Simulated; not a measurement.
# InTe: lattice vibrations and screening, part 3 of 4

The task, for InTe: find the equilibrium cell, relax to small forces and stress, compute the phonons at Γ and, if it has a gap, its response to an electric field and read the electric field gradients at the nuclei.

DFT PBEsol, scalar-relativistic, plane waves, PAW. The steps go on from the part before.

## Step 4: Relaxing again on a mesh for the new cell

File input.yaml:

```yaml
crystal:
  lattice:
    - [-4.1459412726, 4.1459412726, 3.5421875692]
    - [4.1459412726, -4.1459412726, 3.5421875692]
    - [4.1459412726, 4.1459412726, -3.5421875692]
  atoms:
    - { symbol: In, position: [0.75, 0.75, 0.0] }
    - { symbol: In, position: [0.25, 0.25, 0.0] }
    - { symbol: In, position: [0.25, 0.75, 0.5] }
    - { symbol: In, position: [0.75, 0.25, 0.5] }
    - { symbol: Te, position: [0.6884878892, 0.1884878892, 0.8769757784] }
    - { symbol: Te, position: [0.1884878892, 0.3115121108, 0.5] }
    - { symbol: Te, position: [0.8115121108, 0.6884878892, 0.5] }
    - { symbol: Te, position: [0.3115121108, 0.8115121108, 0.1230242216] }
basis:
  ecutwfc: 420
kpoints:
  mp_grid: { grid: [8, 8, 8] }
hamiltonian:
  xc: pbesol
scf:
  occupations: { method: gaussian, width: 0.1 }
output:
  forces: true
  stress: true
  eigenvalues: true
relax:
  adjacent_minimum: "off"
  f_tol: 0.005
  max_steps: 80
  cell: { stress_tol: 0.05 }
```

On the command line:

```bash
$ dft run input.yaml --threads 2 --pin off --max-ram 7168MiB --backend cpu --events-out ev --progress --plain --runs-dir out
```

Log (excerpt; [...] marks lines left out):

```text
Warning: RAYON_NUM_THREADS=2 ignored (pool sized by the plan → 2); use --threads N
[...]
Pseudopotentials: kind: paw
Pseudopotential: In, paw, valence charge 13, recommended cutoff 420 eV (normal), In.paw
Pseudopotential: Te, paw, valence charge 16, recommended cutoff 420 eV (normal), Te.paw
Functional definition: PBEsol
[...]
Crystal: 8 atoms, lattice volume = 243.544 Å³
[...]
  atoms:
    - { symbol: In, position: [0.7500000000000001, 0.7500000000000001, 0.0] }
    - { symbol: In, position: [0.25, 0.25, 0.0] }
    - { symbol: In, position: [0.25, 0.75, 0.5] }
    - { symbol: In, position: [0.75, 0.25, 0.5] }
    - { symbol: Te, position: [0.6884878891999999, 0.18848788919999998, 0.8769757783999999] }
    - { symbol: Te, position: [0.1884878892, 0.3115121108, 0.5] }
    - { symbol: Te, position: [0.8115121108000001, 0.6884878892000001, 0.5] }
    - { symbol: Te, position: [0.31151211079999996, 0.8115121108000001, 0.12302422159999998] }
```

Wall time 64 s (2 threads of Arm Neoverse V2, shared host); peak memory 1 GiB.

Relaxation path:

| step | E - E(step 1) (eV/cell) | largest force component (eV/Å) | pressure (GPa) | volume (Å³) |
| --- | --- | --- | --- | --- |
| 1 | 0.0000 | 0.0016 | -0.01 | 243.54 |
| 2 | 0.0000 | 0.0016 | -0.01 | 243.54 |

Step 1 is the start. Step 2 repeats the geometry before it on a plane-wave basis chosen anew for that cell, so its energy need not be comparable with the rows above.

Lengths and angles in the start's conventional setting:

|  | before | after | change |
| --- | --- | --- | --- |
| a (Å) | 8.292 | 8.292 | 0.0 % |
| b (Å) | 8.292 | 8.292 | 0.0 % |
| c (Å) | 7.084 | 7.084 | 0.0 % |
| volume (Å³/atom) | 30.44 | 30.44 | 0.0 % |
| shortest distance (Å) | 2.832 | 2.832 | 0.0 % |
| space group (0.01 Å) | I4/mcm | I4/mcm | same |

Forces and stress were held to the start's 16 operations: a distortion of lower symmetry was not tested.

## Step 5: A stricter relaxation, with the smearing for a metal

The response runs start from a cell at rest, found with their own mesh and filling of the bands.

input.yaml, as its differences from that of step 4:

```diff
@@ -21,3 +21,3 @@
 scf:
-  occupations: { method: gaussian, width: 0.1 }
+  occupations: { method: fermi_dirac, width: 0.15 }
 output:
@@ -28,4 +28,4 @@
   adjacent_minimum: "off"
-  f_tol: 0.005
-  max_steps: 80
-  cell: { stress_tol: 0.05 }
+  f_tol: 0.001
+  max_steps: 60
+  cell: { stress_tol: 0.01 }
```

On the command line:

```bash
$ dft run input.yaml --threads 2 --pin off --max-ram 7168MiB --backend cpu --events-out ev --progress --plain --runs-dir out
```

Log:

```text
Warning: RAYON_NUM_THREADS=2 ignored (pool sized by the plan → 2); use --threads N
band count auto-derived: 72 (N_el = 116.0; filled up to band 58; 70 by the electrons, moments and atoms)
[... 7 set-up lines as earlier in the session ...]
Crystal: 8 atoms, lattice volume = 243.544 Å³
Basis set: ecut = 420 eV, 4775 PW (Γ), exchange–correlation on 96×96×96 points (8 copies of the dense FFT grid, shifted against one another)
Bands: 72, of which v1, the nominal top of the filled ones, is band 58 counted from 1 (57 counted from 0)
[... 1 set-up line as earlier in the session ...]
Space group: I4/mcm (ITA 140), of the structure as read, at distance tolerance 6.2e-5 Å
k-points: 59 of 512
[... 10 set-up lines as earlier in the session ...]
SCF iter   1: F=—  HF=-49709.771798 eV  |F-HF|=—  |Δ(HF+E_count)|=         —  Δρ=2.62e-3  dr2=1.76e-2  ethr=1.77e-3  ⟨swp⟩=8.6  Hψ=18050  notcnv=0
preconditioner: auto → Kerker (q_TF=auto, 2.411 Å⁻¹)  [metal: Δε(μ)=0.121 eV  Ē_g=13.274 eV  σ=0.150 eV  W_gap=0.19  n_scr=62 (ndim 8)  ℏωp=20.7 eV  f_vac=0.000  D(μ)=1.02/eV (n_scr^D=0)]
SCF iter   2: F=—  HF=-49709.759312 eV  |F-HF|=—  |Δ(HF+E_count)|=   1.25e-2  Δρ=1.63e-3  dr2=7.55e-3  ethr=1.51e-5  ⟨swp⟩=2.0  Hψ=7118  notcnv=0
SCF iter   3: F=—  HF=-49709.757674 eV  |F-HF|=—  |Δ(HF+E_count)|=   1.64e-3  Δρ=6.61e-4  dr2=6.87e-4  ethr=6.51e-6  ⟨swp⟩=2.8  Hψ=7688  notcnv=0
SCF iter   4: F=—  HF=-49709.757406 eV  |F-HF|=—  |Δ(HF+E_count)|=   2.68e-4  Δρ=1.98e-4  dr2=1.47e-4  ethr=5.92e-7  ⟨swp⟩=2.0  Hψ=7553  notcnv=0
SCF iter   5: F=—  HF=-49709.757387 eV  |F-HF|=—  |Δ(HF+E_count)|=   1.89e-5  Δρ=1.06e-4  dr2=4.14e-5  ethr=1.27e-7  ⟨swp⟩=2.2  Hψ=6547  notcnv=0
SCF iter   6: F=—  HF=-49709.757319 eV  |F-HF|=—  |Δ(HF+E_count)|=   6.82e-5  Δρ=2.32e-5  dr2=2.61e-6  ethr=3.57e-8  ⟨swp⟩=2.0  Hψ=6462  notcnv=0
SCF iter   7: F=—  HF=-49709.757319 eV  |F-HF|=—  |Δ(HF+E_count)|=   3.36e-7  Δρ=6.66e-6  dr2=1.77e-7  ethr=2.25e-9  ⟨swp⟩=2.0  Hψ=6462  notcnv=0
SCF iter   8: F=-49709.757319 eV  HF=-49709.757319 eV  |F-HF|=9.28e-9  |Δ(HF+E_count)|=   4.59e-8  Δρ=1.54e-6  dr2=1.18e-8  ethr=8.62e-11  ⟨swp⟩=7.6  Hψ=16643  notcnv=0
SCF 1 converged in 8 iterations: F = -49709.757319 eV  dr2 = 1.18e-8
relax step   1: F+E_penalty+E_count = -49709.75731857 eV  Δ(F+E_penalty+E_count) = +0.000e0 eV  max|allowed force component| = 2.408e-2 eV/Å  Δτ_max = 0.0000 Å  P = -0.019 GPa  Ω = 243.544 Å³  (8 SCF iters, dr2 threshold 1.00e-7 eV, accepted)
Crystal: 8 atoms, lattice volume = 242.695 Å³
Basis set: ecut = 420 eV, 4719 PW (Γ), exchange–correlation on 96×96×96 points (8 copies of the dense FFT grid, shifted against one another)
[... 2 set-up lines as earlier in the session ...]
iter 1 solved again at ethr=2.50e-7 eV; its pass at ethr=3.10e-3 eV (dr2=2.90e-4 eV) is discarded
SCF iter   1: F=—  HF=-49709.758642 eV  |F-HF|=—  |Δ(HF+E_count)|=         —  Δρ=3.66e-4  dr2=2.83e-4  ethr=2.50e-7  ⟨swp⟩=3.0  Hψ=20047  notcnv=0
preconditioner: auto → Kerker (q_TF=auto, 2.412 Å⁻¹)  [metal: Δε(μ)=0.128 eV  Ē_g=13.314 eV  σ=0.150 eV  W_gap=0.21  n_scr=62 (ndim 8)  ℏωp=20.8 eV  f_vac=0.000  D(μ)=1.06/eV (n_scr^D=0)]
SCF iter   2: F=—  HF=-49709.758587 eV  |F-HF|=—  |Δ(HF+E_count)|=   5.49e-5  Δρ=2.02e-4  dr2=1.04e-4  ethr=2.44e-7  ⟨swp⟩=1.9  Hψ=7376  notcnv=0
SCF iter   3: F=—  HF=-49709.758559 eV  |F-HF|=—  |Δ(HF+E_count)|=   2.80e-5  Δρ=3.70e-5  dr2=1.30e-5  ethr=8.99e-8  ⟨swp⟩=2.7  Hψ=6964  notcnv=0
SCF iter   4: F=—  HF=-49709.758496 eV  |F-HF|=—  |Δ(HF+E_count)|=   6.29e-5  Δρ=1.31e-5  dr2=1.84e-6  ethr=1.12e-8  ⟨swp⟩=2.0  Hψ=4778  notcnv=0
SCF iter   5: F=—  HF=-49709.758496 eV  |F-HF|=—  |Δ(HF+E_count)|=   4.44e-7  Δρ=3.44e-6  dr2=6.79e-8  ethr=1.59e-9  ⟨swp⟩=2.0  Hψ=5074  notcnv=0
SCF iter   6: F=-49709.758496 eV  HF=-49709.758496 eV  |F-HF|=4.60e-9  |Δ(HF+E_count)|=   1.27e-8  Δρ=1.34e-6  dr2=9.59e-9  ethr=3.12e-11  ⟨swp⟩=6.5  Hψ=16785  notcnv=0
SCF 2 converged in 6 iterations: F = -49709.758496 eV  dr2 = 9.59e-9
relax step   2: F+E_penalty+E_count = -49709.75849553 eV  Δ(F+E_penalty+E_count) = -1.177e-3 eV  max|allowed force component| = 7.848e-3 eV/Å  Δτ_max = 0.0110 Å  P = -0.059 GPa  Ω = 242.695 Å³  energy of the carried Pulay correction = +1.722e-4 eV  (6 SCF iters, dr2 threshold 3.62e-8 eV, accepted)
Crystal: 8 atoms, lattice volume = 242.244 Å³
Basis set: ecut = 420 eV, 4703 PW (Γ), exchange–correlation on 96×96×96 points (8 copies of the dense FFT grid, shifted against one another)
iter 1 solved again at ethr=4.84e-8 eV; its pass at ethr=3.10e-3 eV (dr2=5.62e-5 eV) is discarded
SCF iter   1: F=—  HF=-49709.758917 eV  |F-HF|=—  |Δ(HF+E_count)|=         —  Δρ=9.59e-5  dr2=2.11e-5  ethr=4.84e-8  ⟨swp⟩=3.0  Hψ=20846  notcnv=0
preconditioner: auto → Kerker (q_TF=auto, 2.413 Å⁻¹)  [metal: Δε(μ)=0.136 eV  Ē_g=13.317 eV  σ=0.150 eV  W_gap=0.22  n_scr=62 (ndim 8)  ℏωp=20.8 eV  f_vac=0.000  D(μ)=1.08/eV (n_scr^D=0)]
SCF iter   2: F=—  HF=-49709.758855 eV  |F-HF|=—  |Δ(HF+E_count)|=   6.22e-5  Δρ=6.02e-5  dr2=9.72e-6  ethr=1.82e-8  ⟨swp⟩=1.0  Hψ=4248  notcnv=0
SCF iter   3: F=—  HF=-49709.758854 eV  |F-HF|=—  |Δ(HF+E_count)|=   1.52e-6  Δρ=1.01e-5  dr2=4.82e-7  ethr=8.38e-9  ⟨swp⟩=2.0  Hψ=4691  notcnv=0
SCF iter   4: F=—  HF=-49709.758854 eV  |F-HF|=—  |Δ(HF+E_count)|=   1.36e-8  Δρ=3.88e-6  dr2=5.18e-8  ethr=4.16e-10  ⟨swp⟩=2.0  Hψ=5282  notcnv=0
SCF iter   5: F=-49709.758854 eV  HF=-49709.758854 eV  |F-HF|=7.06e-10  |Δ(HF+E_count)|=   3.81e-9  Δρ=7.29e-7  dr2=2.30e-9  ethr=1.93e-11  ⟨swp⟩=6.9  Hψ=16974  notcnv=0
the search or the solves at the SCF's close seem to have found levels that the self-consistency loop had missed (the run counts 1). By its estimate they hold under 1e-12 electrons; where the run keeps them, the occupations were computed again with them
SCF 3 converged in 5 iterations: F = -49709.758854 eV  dr2 = 2.30e-9
relax step   3: F+E_penalty+E_count = -49709.75885372 eV  Δ(F+E_penalty+E_count) = -3.582e-4 eV  max|allowed force component| = 3.903e-4 eV/Å  Δτ_max = 0.0007 Å  P = -0.005 GPa  Ω = 242.244 Å³  energy of the carried Pulay correction = +2.641e-4 eV  (5 SCF iters, dr2 threshold 2.24e-8 eV, accepted)
[... 1 set-up line as earlier in the session ...]
iter 1 solved again at ethr=5.24e-7 eV; its pass at ethr=3.10e-3 eV (dr2=6.08e-4 eV) is discarded
SCF iter   1: F=—  HF=-49709.758647 eV  |F-HF|=—  |Δ(HF+E_count)|=         —  Δρ=2.04e-5  dr2=5.11e-8  ethr=5.24e-7  ⟨swp⟩=3.0  Hψ=28383  notcnv=0
eigensolver tolerance schedule: the retry pair's looser diagonalisation over-reported the residual by 11893.03 of it (diagonalisation noise at an unbounded share of the residual, at the tolerance the schedule requests for it); recorded, not acted on — ethr = c·dr2/N_el stays at c = 1.0e-1
SCF iter   2: F=—  HF=-49709.758592 eV  |F-HF|=—  |Δ(HF+E_count)|=   5.55e-5  Δρ=1.05e-5  dr2=1.50e-8  ethr=4.41e-11  ⟨swp⟩=3.2  Hψ=10086  notcnv=0
SCF iter   3: F=—  HF=-49709.758592 eV  |F-HF|=—  |Δ(HF+E_count)|=   2.97e-7  Δρ=9.27e-7  dr2=1.01e-9  ethr=1.29e-11  ⟨swp⟩=2.7  Hψ=7833  notcnv=0
SCF iter   4: F=—  HF=-49709.758592 eV  |F-HF|=—  |Δ(HF+E_count)|=  9.46e-10  Δρ=3.05e-7  dr2=1.84e-10  ethr=1.00e-12  ⟨swp⟩=2.0  Hψ=7225  notcnv=0
SCF iter   5: F=—  HF=-49709.758592 eV  |F-HF|=—  |Δ(HF+E_count)|=  8.00e-11  Δρ=1.41e-7  dr2=5.34e-11  ethr=1.00e-12  ⟨swp⟩=1.0  Hψ=4248  notcnv=0
SCF iter   6: F=—  HF=-49709.758592 eV  |F-HF|=—  |Δ(HF+E_count)|=  7.28e-12  Δρ=3.06e-8  dr2=4.53e-12  ethr=1.00e-12  ⟨swp⟩=1.0  Hψ=4248  notcnv=0
SCF iter   7: F=-49709.758592 eV  HF=-49709.758592 eV  |F-HF|=2.18e-11  |Δ(HF+E_count)|=  2.18e-11  Δρ=6.52e-9  dr2=1.65e-13  ethr=1.00e-12  ⟨swp⟩=7.0  Hψ=16654  notcnv=0
SCF 4 converged in 7 iterations: F = -49709.758592 eV  dr2 = 1.65e-13
relax step   4: F+E_penalty+E_count = -49709.75859213 eV  Δ(F+E_penalty+E_count) = +2.616e-4 eV  max|allowed force component| = 3.854e-4 eV/Å  Δτ_max = 0.0000 Å  P = -0.005 GPa  Ω = 242.244 Å³  stress off target by 5.37e-3 GPa  SCF on the basis re-selected at this cell (its energy is not comparable with the rows above)  (7 SCF iters)
basis re-selected at this cell: Δ(F+E_penalty+E_count) = +2.616e-4 eV, ΔP = +0.000 GPa vs the last step (what re-selecting the basis moved, of the pressure what is left beyond the Pulay correction that the steps carried, after the strain that the cell walked since its last selection, with what the two solves' SCF thresholds leave and, on support functions, any second-order correction that the steps lacked; it is no measure of the basis error at this ecutwfc). This SCF's stress stands 5.37e-3 GPa from its target on what of the cell is left free (relax.cell.stress_tol is 1.00e-2 GPa) and its largest allowed force component is 3.85e-4 eV/Å (relax.f_tol is 1.00e-3 eV/Å): within both
SCF converged after 7 iterations
Free energy (F): -49709.758592 eV
Harris-Foulkes:  -49709.758592 eV  (|F-HF|=2.18e-11)
Internal energy: -49709.669483 eV  (E = F + TS)
E sigma→0 (E₀):  -49709.714037 eV
Entropy (-TS):   -0.089110 eV (-11.139 meV/atom)
Fermi energy:    9.209249 eV
--- Per-component energies (eV) ---
  E_band       = -1170.494200
  E_kinetic    = 1689.524373
  E_local      = -9519.664839  (includes V_loc(G=0)·N_el)
  E_nonlocal   = 240.688456
  E_hartree    = 4977.128558
  E_xc         = -1349.422027
  E_vxc        = -817.910054  (∫ρ·V_xc dr)
  E_paw        = -34665.886735  (= ΣΔE_a)
  E_vpaw       = -2717.388602  (= ΣTr[D̂ρ^β])
  E_aug_tail   = -0.000633  (compensation charges beyond the density's cutoff)
  E_ewald      = -11084.479507
  E_core_change = 2.442871  (= ΣΔE_core)
  E_smearing   = -0.089110  (= −TS)
  E_closure    = 0.000000  (closes the sum)
  Σ components = -49709.758592   (vs F -49709.758592, Δ=0.00e0)
--- Forces (eV/Å), atoms counted from 1 ---
  atom   1  In     0.00000000     0.00000000     0.00000000
  atom   2  In     0.00000000     0.00000000     0.00000000
  atom   3  In     0.00000000    -0.00000000     0.00000000
  atom   4  In     0.00000000     0.00000000     0.00000000
  atom   5  Te    -0.00038542    -0.00038542     0.00000000
  atom   6  Te     0.00038542    -0.00038542     0.00000000
  atom   7  Te    -0.00038542     0.00038542     0.00000000
  atom   8  Te     0.00038542     0.00038542     0.00000000
  max |Σ_I F_I| component: 2.47e-17 eV/Å
--- Stress (GPa, compression-positive) ---
       -0.004468      -0.000000      -0.000000
       -0.000000      -0.004468      -0.000000
        0.000000       0.000000      -0.005373
  P = ⅓ Tr σ = -0.0048 GPa (-0.048 kbar)
--- Band table (eV; the first three rows and the last of 59) ---
  k-point 0: bands = ["-27.6504", "-27.6504", "-27.6494", "-27.6486", "-27.6449", "-27.6441", "-27.6417", "-27.6417", "-27.5809", "-27.5801", "-27.5790", "-27.5790", "-27.5660", "-27.5653", "-27.5653", "-27.5641", "-27.5532", "-27.5528", "-27.5511", "-27.5511", "-5.8732", "-5.8732", "-5.8140", "-5.7945", "-5.7069", "-5.6931", "-5.6931", "-5.6718", "-5.6577", "-5.5931", "-5.2154", "-5.1598", "-5.1598", "-5.1303", "-5.1038", "-5.1017", "-5.0981", "-5.0737", "-5.0737", "-5.0269", "-3.2383", "-1.7514", "-1.3764", "-1.3764", "3.3753", "3.7944", "4.5072", "4.8130", "4.8130", "4.9513", "4.9513", "5.4282", "5.4932", "5.5850", "7.4947", "7.4947", "8.1976", "8.2372", "10.4244", "11.3070", "12.2539", "12.6031", "12.6031", "13.3215", "13.3215", "13.8330", "13.8330", "13.8590", "14.2776", "14.2819", "14.2819", "14.7924"]
  k-point 1: bands = ["-27.6505", "-27.6504", "-27.6494", "-27.6486", "-27.6448", "-27.6441", "-27.6417", "-27.6417", "-27.5809", "-27.5802", "-27.5791", "-27.5791", "-27.5660", "-27.5653", "-27.5653", "-27.5642", "-27.5531", "-27.5528", "-27.5512", "-27.5511", "-5.8730", "-5.8720", "-5.8140", "-5.7925", "-5.7075", "-5.6933", "-5.6931", "-5.6716", "-5.6575", "-5.5931", "-5.2153", "-5.1604", "-5.1585", "-5.1295", "-5.1047", "-5.1021", "-5.0981", "-5.0738", "-5.0737", "-5.0272", "-3.1926", "-1.7843", "-1.4332", "-1.3839", "3.2631", "3.6264", "4.5639", "4.6134", "4.9389", "5.0534", "5.1034", "5.4238", "5.6608", "5.8956", "7.2338", "7.8124", "8.2179", "8.2943", "10.2333", "11.1158", "11.9267", "12.5178", "12.7857", "12.8268", "13.2745", "13.4927", "13.5588", "13.7466", "14.1252", "14.5064", "14.6208", "14.8218"]
  k-point 2: bands = ["-27.6505", "-27.6504", "-27.6493", "-27.6487", "-27.6447", "-27.6441", "-27.6419", "-27.6417", "-27.5808", "-27.5803", "-27.5790", "-27.5790", "-27.5658", "-27.5653", "-27.5653", "-27.5644", "-27.5531", "-27.5528", "-27.5512", "-27.5511", "-5.8725", "-5.8689", "-5.8140", "-5.7878", "-5.7088", "-5.6936", "-5.6931", "-5.6709", "-5.6570", "-5.5931", "-5.2149", "-5.1619", "-5.1555", "-5.1274", "-5.1069", "-5.1031", "-5.0981", "-5.0742", "-5.0737", "-5.0280", "-3.0618", "-1.8924", "-1.5628", "-1.4018", "3.1506", "3.3702", "4.3392", "4.4178", "4.9193", "4.9897", "5.7171", "6.0064", "6.1875", "6.4804", "6.8203", "8.1171", "8.2595", "8.2847", "10.0421", "10.6319", "11.2829", "11.8280", "12.3233", "12.6295", "12.8620", "13.2373", "13.5807", "13.6455", "14.1740", "14.3563", "14.8703", "14.8786"]
  k-point 58: bands = ["-27.6506", "-27.6505", "-27.6489", "-27.6489", "-27.6440", "-27.6440", "-27.6425", "-27.6418", "-27.5805", "-27.5805", "-27.5790", "-27.5790", "-27.5660", "-27.5652", "-27.5652", "-27.5643", "-27.5527", "-27.5527", "-27.5514", "-27.5513", "-5.8645", "-5.8645", "-5.8142", "-5.7687", "-5.7151", "-5.6943", "-5.6943", "-5.6725", "-5.6583", "-5.5948", "-5.2130", "-5.1509", "-5.1509", "-5.1160", "-5.1142", "-5.1061", "-5.0944", "-5.0746", "-5.0746", "-5.0300", "-2.1370", "-2.1370", "-2.0974", "-1.9069", "2.4521", "2.5429", "2.9916", "6.1836", "6.2994", "6.3329", "6.4731", "6.4731", "7.1585", "7.1585", "7.6621", "7.6621", "8.1800", "9.3909", "9.7670", "10.4540", "10.9705", "10.9705", "11.0936", "11.0936", "11.3648", "11.5027", "12.3029", "12.3029", "13.2788", "13.6304", "13.6304", "14.7850"]
--- Relaxed structure (3 steps of the walk, 3 accepted, 1 SCFs on fresh bases) ---
  F+E_penalty+E_count = -49709.75859213 eV   max|allowed force component| = 3.854e-4 eV/Å   (the final SCF, on the basis selected at the relaxed cell)
  cell:  # Å, volume = 242.2441 Å³
    - [-4.130171481228985, 4.130171481228985, 3.5502351897499187]
    - [4.130171481228985, -4.130171481228985, 3.5502351897499187]
    - [4.130171481228985, 4.130171481228985, -3.5502351897499187]
  atoms:
    - { symbol: In, position: [0.7499999999999999, 0.7499999999999999, -1.1441031584244839e-20] }
    - { symbol: In, position: [0.24999999999999994, 0.24999999999999994, -1.1441031584244836e-20] }
    - { symbol: In, position: [0.24999999999999994, 0.75, 0.5] }
    - { symbol: In, position: [0.75, 0.24999999999999994, 0.5] }
    - { symbol: Te, position: [0.6894845297884286, 0.1894845297884285, 0.8789690595768571] }
    - { symbol: Te, position: [0.18948452978842853, 0.3105154702115715, 0.5] }
    - { symbol: Te, position: [0.8105154702115716, 0.6894845297884286, 0.5] }
    - { symbol: Te, position: [0.31051547021157133, 0.8105154702115713, 0.12103094042314294] }
```

It took 1.8 min on 2 threads of Arm Neoverse V2, shared host; peak memory 1 GiB.

Relaxation path:

| step | E - E(step 1) (eV/cell) | largest force component (eV/Å) | pressure (GPa) | volume (Å³) |
| --- | --- | --- | --- | --- |
| 1 | 0.0000 | 0.0241 | -0.02 | 243.54 |
| 2 | -0.0012 | 0.0078 | -0.06 | 242.70 |
| 3 | -0.0015 | 0.0004 | 0.00 | 242.24 |
| 4 | -0.0013 | 0.0004 | 0.00 | 242.24 |

Step 1 is the start. Step 4 repeats the geometry before it on a plane-wave basis chosen anew for that cell, so its energy need not be comparable with the rows above.

Lengths and angles in the start's conventional setting:

|  | before | after | change |
| --- | --- | --- | --- |
| a (Å) | 8.292 | 8.260 | -0.4 % |
| b (Å) | 8.292 | 8.260 | -0.4 % |
| c (Å) | 7.084 | 7.100 | +0.2 % |
| volume (Å³/atom) | 30.44 | 30.28 | -0.5 % |
| shortest distance (Å) | 2.832 | 2.837 | +0.2 % |
| space group (0.01 Å) | I4/mcm | I4/mcm | same |

Forces and stress were held to the start's 16 operations: a distortion of lower symmetry was not tested.

(Part 3 of 4 ends here.)
